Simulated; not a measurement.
**Trial inputs on Cs**

The reference input for the program (plane-wave DFT with PAW):

```yaml
crystal:
  lattice:
    - [-3.1284650614, 3.1284650614, 3.1284650614]
    - [3.1284650614, -3.1284650614, 3.1284650614]
    - [3.1284650614, 3.1284650614, -3.1284650614]
  atoms:
    - { symbol: Cs, position: [0.0, 0.0, 0.0] }
basis:
  ecutwfc: 420
kpoints:
  mp_grid: { grid: [4, 4, 4] }
hamiltonian:
  xc: pbe
scf:
  occupations: { method: gaussian, width: 0.1 }
output:
  forces: true
  stress: true
  eigenvalues: true
```

Command:

```bash
dft run input.yaml --threads 1 --pin off --max-ram 1331MiB --backend cpu --events-out ev --progress --plain --runs-dir out
```

The run converges in 6 SCF iterations on 8 irreducible k-points: pressure -0.04 GPa, no gap.

These settings were drawn at random to show what each does; none of the numbers is a converged property of the crystal. Each trial's input is given as a difference from the reference's; energies are extrapolated to zero smearing where there is one, and pressure is positive in compression. Charged cells sit in a uniform background, and their pressures hang on that convention.

Trial 1:

```diff
 basis:
-  ecutwfc: 420
+  ecutwfc: 240
 kpoints:
+  band_path: { path: [VBM, CBM], npoints: 5 }
 scf:
-  occupations: { method: gaussian, width: 0.1 }
+  occupations: { method: tetrahedron }
+  eigensolver: { kind: davidson }
+  max_iter: 57
```

What does the program give?

The run converges in 5 SCF iterations on 8 irreducible k-points: energy 34.1 meV per atom below the reference, pressure -0.08 GPa (unreliable at so low a cutoff), no gap. It warns that the printed bands weren't solved further after the SCF; that the cutoff lies under the recommended one, 420 eV for these potentials; that forces and stress under tetrahedra may miss the energy's slope.

Trial 2:

```diff
 basis:
-  ecutwfc: 420
+  ecutwfc: 60
 scf:
-  occupations: { method: gaussian, width: 0.1 }
+  occupations: { method: cold, width: 0.017 }
+  mixing: { algorithm: msr1, preconditioner: local_kerker }
+  initial_density: { chi_scale: 0, normalization: atom }
+  max_iter: 53
```

What happens?

The run converges in 7 SCF iterations on 8 irreducible k-points: energy 12.45 eV per atom above the reference, pressure 0.08 GPa (unreliable at so low a cutoff), no gap. It warns that the cutoff lies under the recommended one, 420 eV for these potentials.

Trial 3 (volume scaled):

```diff
 crystal:
   lattice:
-    - [-3.1284650614, 3.1284650614, 3.1284650614]
-    - [3.1284650614, -3.1284650614, 3.1284650614]
-    - [3.1284650614, 3.1284650614, -3.1284650614]
+    - [-3.1064106973, 3.1064106973, 3.1064106973]
+    - [3.1064106973, -3.1064106973, 3.1064106973]
+    - [3.1064106973, 3.1064106973, -3.1064106973]
 kpoints:
-  mp_grid: { grid: [4, 4, 4] }
+  mp_grid: { grid: [1, 1, 1] }
 scf:
+  algorithm: density_mixing
+  max_iter: 80
+  convergence: { dr2_threshold: "1e-9 eV" }
```

What does the program give?

The run converges in 6 SCF iterations on 1 irreducible k-point: energy 850 meV per atom below the reference, pressure 0.23 GPa, no gap. It warns that the SCF threshold is loose for the stress.

Trial 4:

```diff
 basis:
-  ecutwfc: 420
+  ecutwfc: "26 Ry"
 hamiltonian:
-  xc: pbe
+  xc: pw92
```

What happens?

The run converges in 6 SCF iterations on 8 irreducible k-points: pressure -0.37 GPa, no gap. It warns that the cutoff lies under the recommended one, 420 eV for these potentials.

Trial 5:

```diff
 basis:
-  ecutwfc: 420
+  ecutwfc: "23 Ha"
 scf:
+  max_iter: 30
+  convergence: { dr2_threshold: "1e-8 eV" }
```

What does the program give?

The run converges in 6 SCF iterations on 8 irreducible k-points: energy 0.16 meV per atom below the reference, pressure -0.04 GPa, no gap. It warns that the SCF threshold is loose for the stress.

Trial 6:

```diff
 scf:
-  occupations: { method: gaussian, width: 0.1 }
+  occupations: { method: cold, width: 0.011 }
```

What does the program give?

The run converges in 5 SCF iterations on 8 irreducible k-points: energy 9.64 meV per atom above the reference, pressure -0.02 GPa, no gap.

Trial 7:

```diff
+total_charge: 1
 scf:
-  occupations: { method: gaussian, width: 0.1 }
+  occupations: { method: fixed, width: 0.1 }
+  max_iter: 20
```

What does the program give?

The run converges in 7 SCF iterations on 8 irreducible k-points: pressure 1.48 GPa (with the neutralising background of the charged cell), gap on the sampled k-points 9.99 eV (the reference is a metal, so it comes from the sampling or the changed settings). It warns that the smearing width isn't read.

Trial 8:

```diff
 kpoints:
-  mp_grid: { grid: [4, 4, 4] }
+  mp_grid: { grid: [5, 2, 2], shift: [0.5, 0.5, 0] }
 scf:
-  occupations: { method: gaussian, width: 0.1 }
+  occupations: { method: fermi_dirac, width: "600 K" }
```

What happens?

The run converges in 6 SCF iterations on 10 irreducible k-points: energy 39.9 meV per atom below the reference, pressure -0.05 GPa, no gap. It warns that the mesh lowers the symmetry.

Trial 9 (the one atom moved, which only shifts the crystal as a whole):

```diff
 crystal:
   atoms:
-    - { symbol: Cs, position: [0.0, 0.0, 0.0] }
+    - { symbol: Cs, position: [0.0079911393, 0.0079911393, 0.0] }
 kpoints:
-  mp_grid: { grid: [4, 4, 4] }
+  mp_grid: { grid: [1, 2, 1] }
 hamiltonian:
-  xc: pbe
+  xc: revpbe
 scf:
-  occupations: { method: gaussian, width: 0.1 }
+  occupations: { method: tetrahedron_uncorrected }
```

How does this run end?

The run converges in 7 SCF iterations on 2 irreducible k-points: pressure -0.14 GPa, no gap. It warns that the printed bands weren't solved further after the SCF; that the mesh lowers the symmetry.

Trial 10 (strained):

```diff
 crystal:
   lattice:
-    - [-3.1284650614, 3.1284650614, 3.1284650614]
-    - [3.1284650614, -3.1284650614, 3.1284650614]
-    - [3.1284650614, 3.1284650614, -3.1284650614]
+    - [-2.99995011, 3.2953864897, 3.1697172071]
+    - [3.0785611877, -3.2012439099, 3.1541857049]
+    - [2.8187509141, 3.020044714, -3.0755746272]
 kpoints:
-  mp_grid: { grid: [4, 4, 4] }
+  mp_grid: { kspacing: 0.63 }
 hamiltonian:
-  xc: pbe
+  xc: rpbe
 scf:
-  occupations: { method: gaussian, width: 0.1 }
+  occupations: { method: fermi_dirac, width: "1000 K" }
+  max_iter: 100
```

What does the program give?

The run converges in 6 SCF iterations on 14 irreducible k-points: pressure 0.16 GPa, no gap.

Trial 11:

```diff
 hamiltonian:
-  xc: pbe
+  xc: lda
```

How does this run end?

The run converges in 6 SCF iterations on 8 irreducible k-points: pressure -0.37 GPa, no gap.

Trial 12 (the one atom moved, which only shifts the crystal as a whole):

```diff
 crystal:
   atoms:
-    - { symbol: Cs, position: [0.0, 0.0, 0.0] }
+    - { symbol: Cs, position: [0.795, 0.742, 0.629] }
 scf:
-  occupations: { method: gaussian, width: 0.1 }
+  occupations: { method: methfessel_paxton }
```

What does the program give?

The run converges in 5 SCF iterations on 8 irreducible k-points: energy 2.99 meV per atom above the reference, pressure -0.03 GPa, no gap.

Wall time of the runs: LDA single point (2 runs), 1.4 to 1.5 s each; revPBE single point, 1.6 s; PBE single point (9 runs), 0.62 to 3.8 s each; RPBE single point, 2.5 s. They ran on one thread (processor not recorded). This isn't a like-for-like benchmark. The program was a development build.
